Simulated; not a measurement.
A crystal relaxed with r2SCAN in a plane-wave code has space group P3m1 (No. 156) and a = 4.241 Å, c = 4.983 Å.

```tsv
atom	site	x	y	z
Sr	1b	0.3333	0.6667	0.0002
Xx	1a	0.0000	0.0000	0.4580
Ge	1c	0.6667	0.3333	0.5599
H	1a	0.0000	0.0000	0.1111
```

r2SCAN gives an indirect gap of 1.01 eV, from k = (-0.026, 0.005, 0.497) to k = (0, 0.453, 0.161); the least direct gap is 1.57 eV at M. With HSE06 the valence top lies at k = (-0.026, 0.005, 0.497) and the conduction bottom at k = (0, 0.453, 0.161), 1.21 eV higher; the smallest vertical gap, at M, is 1.77 eV. The PBE0 gap is indirect, 1.81 eV (k = (-0.026, 0.005, 0.497) to k = (0, 0.453, 0.161)), below the direct gap of 2.39 eV at M. Meshes: r2SCAN 12×12×6, HSE06 6×6×4, PBE0 6×6×4. r2SCAN's ε∞ is 12.3 along x and y, 9.6 along z.

Question: Which element is Xx?
A. Al
B. Ga
C. B
D. Tl

Answer: A. Xx is Al: SrAlGeH (P3m1) from a database structure. Sr is surrounded by 3 H at 2.51 Å and 6 Ge at 3.29–3.71 Å; Al is surrounded by 1 H at 1.73 Å and 3 Ge at 2.50 Å; Ge is surrounded by 3 Al at 2.50 Å and 6 Sr at 3.29–3.71 Å; H is surrounded by 1 Al at 1.73 Å and 3 Sr at 2.51 Å.

Calculated for a static, non-magnetic cell.

The runs are scalar-relativistic, without spin-orbit coupling.

Where an edge lies off the special points, it is a point of the mesh or the k point where a search put PBE's edge or least direct gap, reused for the other functionals, whose own edges may lie a little apart.

Coordinates of k points refer to the reciprocal vectors of the primitive cell of the runs.

The meshes of the hybrids are coarse, so their gaps aren't converged to the digits shown.

Cost: 8 timed runs behind this (inputs of 4 atoms) took 8.5 s to 3.1 min of wall time each (median 23 s), on 2 threads of Arm Neoverse V2. Of these: PBE band structure, 10 s; PBE relaxation, 13 s; r2SCAN single point, 18 s; r2SCAN relaxation, 28 s; PBE0 single point, 88 s; HSE06 single point, 88 s. Launch command: `dft run input.yaml --threads 2 --pin off --max-ram 2211MiB --backend cpu --events-out ev --progress --plain --runs-dir out`. Each time covers all that its run computed. The hosts were shared, and the program was a development build.
